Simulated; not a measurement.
## MnAu (P4/mmm): spiral at q = 0

The calculation used DFT, PBE, all-electron LAPW, scalar-relativistic.

Command: `dft run input.yaml --threads 2 --pin off --max-ram 4096MiB --backend cpu --events-out ev --progress --plain --runs-dir out`

```yaml
crystal:
  lattice:
    - [3.188725, 0.0, 0.0]
    - [0.0, 3.188725, 0.0]
    - [0.0, 0.0, 3.309863]
  atoms:
    - { symbol: Mn, position: [0.5, 0.5, 0.5], spin: 4.0, spin_axis: [1.0, 0.0, 0.0] }
    - { symbol: Au, position: [0.0, 0.0, 0.0] }
magnetization:
  noncollinear: true
  spin_spiral: { q: [0.0, 0.0, 0.0] }
kpoints:
  mp_grid: { grid: [9, 9, 9] }
scf:
  occupations: { method: fermi_dirac, width: 0.03 }
  lower_state_search: "off"
hamiltonian:
  xc: pbe
  pseudopotentials: { kind: all_electron, lapw: { basis_error: 0.001 } }
output:
  eigenvalues: false
```

Log:

```
settings of this run that can trade accuracy for cost: output.eigenvalues: false. Do not mix this run's numbers with those of runs without the same settings; the input reference describes each key
LAPW: plane waves up to 8.067 Å⁻¹, error target 1.0e-3 eV per atom; small_component_spin mean_spin; Mn in spheres of 1.355 Å, 15 of its electrons in bands, Dirac shells []; Au in spheres of 1.442 Å, 43 of its electrons in bands, Dirac shells [] (how accurate: hamiltonian.pseudopotentials.lapw.basis_error, Limitations)
Engine: dft
Pseudopotentials: kind: all_electron
Pseudopotential: Mn, LAPW, valence charge 15, lapw/all_electron/scalar/gaussian/Mn, Koelling and Harmon's equation, gaussian nucleus
Pseudopotential: Au, LAPW, valence charge 43, lapw/all_electron/scalar/gaussian/Au, Koelling and Harmon's equation, gaussian nucleus
Functional definition: PBE
  parameter kappa = 0.804
  parameter beta = 0.06672455060314922
  exchange = pbe_x(kappa = kappa, mu = beta*pi^2/3)
  correlation = pbe_c(beta = beta)
Crystal: 2 atoms, lattice volume = 33.655 Å³
Basis set: ecut = 247.95868562031788 eV, 289 PW (Γ), exchange–correlation at level 2
Bands: 70, of which v1, the nominal top of the filled ones, is band 58 counted from 1 (57 counted from 0)
Symmetry: 16 space group operations
k-points: 75 of 729
Spin spiral: q = (0, 0, 0) of the reciprocal vectors; moments are told in the frame that turns with it, a site's in that at the site
Non-local potential: Mn, projectors of the file, none
Non-local potential: Au, projectors of the file, none
Initial density: superposition of atomic densities (chi_scale 0.1, normalization cell, long waves kept (reshape's long-wave potential 0.00 eV rms))
Starting moments: Σ|m| = 4 μB on 1 of 2 sites
Initial wavefunctions: plane waves of lowest kinetic energy (no species holds an atomic orbital)
Functional: x = pbe(κ = 0.804, μ = 0.2195149727645171), c = pbe(β = 0.06672455060314922)
iter 1 solved again at ethr=5.18e-3 eV; its pass at ethr=1.00e-1 eV (dr2=3.00e0 eV) is discarded
SCF iter   1: F=—  HF=-548754.458748 eV  |F-HF|=—  |Δ(HF+E_count)|=         —  Δρ=6.92e-2  dr2=3.00e0  dr2_m=2.44e-2  ethr=5.18e-3  |M|=3.71e0 ∫|m|=3.78e0 μB  β_m=0.30  ⟨swp⟩=2.0  Hψ=33443  notcnv=0
preconditioner: auto → Kerker (q_TF=auto, 2.987 Å⁻¹)  [metal: Δε(μ)=0.012 eV  Ē_g=8.100 eV  σ=0.030 eV  W_gap=0.10  n_scr=18 (ndim 8)  ℏωp=27.2 eV  f_vac=0.000  D(μ)=3.26/eV (n_scr^D=32)]
[...]
SCF iter  13: F=—  HF=-548753.020577 eV  |F-HF|=—  |Δ(HF+E_count)|=   7.44e-8  Δρ=1.17e-5  dr2=9.72e-8  dr2_m=7.41e-11  ethr=4.19e-10  |M|=4.21e0 ∫|m|=4.35e0 μB  β_m=0.91  ⟨swp⟩=3.0  Hψ=15539  notcnv=0
SCF iter  14: F=-548753.020577 eV  HF=-548753.020577 eV  |F-HF|=2.68e-9  |Δ(HF+E_count)|=   4.11e-8  Δρ=1.08e-6  dr2=3.87e-10  dr2_m=3.09e-12  ethr=1.68e-10  |M|=4.21e0 ∫|m|=4.35e0 μB  ⟨swp⟩=2.0  Hψ=15320  notcnv=0
SCF 1 converged in 14 iterations: F = -548753.020577 eV  dr2 = 3.87e-10
SCF converged after 14 iterations
Magnetization: |M| = 4.2145 μB,  M = (+4.2145, -0.0000, +0.0000) μB
Absolute magnetization: 4.3495 μB (∫|m|)
  site 0: m = (+4.0686, -0.0000, +0.0000) μB, |m| = 4.0686 μB  (R = 1.35 Å)
  site 1: m = (+0.0884, +0.0000, +0.0000) μB, |m| = 0.0884 μB  (R = 1.44 Å)
Free energy (F): -548753.020577 eV
Harris-Foulkes:  -548753.020577 eV  (|F-HF|=2.68e-9)
Internal energy: -548753.017082 eV  (E = F + TS)
E sigma→0 (E₀):  -548753.018830 eV
Entropy (-TS):   -0.003495 eV (-1.748 meV/atom)
Fermi energy:    19.447211 eV
--- Per-component energies (eV) ---
  E_band       = -4283.269237
  E_kinetic    = 621449.214856
  E_xc         = -11339.540141
  E_electrostatic = -1158862.691797  (all electrons and nuclei)
  E_smearing   = -0.003495  (= −TS)
  E_closure    = 0.000000  (closes the sum)
  E_atoms      = -548740.399600  (free atoms, spherical and without spin; not in F)
  Σ components = -548753.020577   (vs F -548753.020577, Δ=0.00e0)
  Basis errors (estimates in eV, not in F): energy 2.9e-4 per atom: plane waves 2.4e-4 (1.2e-4 summed), levels above the bands 4.1e-106, relativity 3.6e-8, radial functions 5.1e-5, core shells 1.3e-8; eigenvalues (radial functions only) 1.3e-6; not estimated: angular momenta, meshes, grids; target (lapw.basis_error) 1.0e-3; muffin-tin radii Mn 1.355 Å, Au 1.442 Å
settings of this run that can trade accuracy for cost: output.eigenvalues: false. Do not mix this run's numbers with those of runs without the same settings; the input reference describes each key
```

Site moments (μB): Mn1 4.07, Au2 0.09. Cell moment 4.21 μB in the turning frame.

The runs typed with the search for lower states off end where their start leads. Spin–orbit coupling is left out although heavy atoms are present. These are results for the start and cell typed. The real compound can order otherwise, in a larger cell, or not at all, since semilocal functionals at zero temperature often overstate magnetism.

It took 2.3 min on 2 threads of Intel(R) Xeon(R) Platinum 8488C (Sapphire Rapids) (shared host), peak memory 1 GiB.
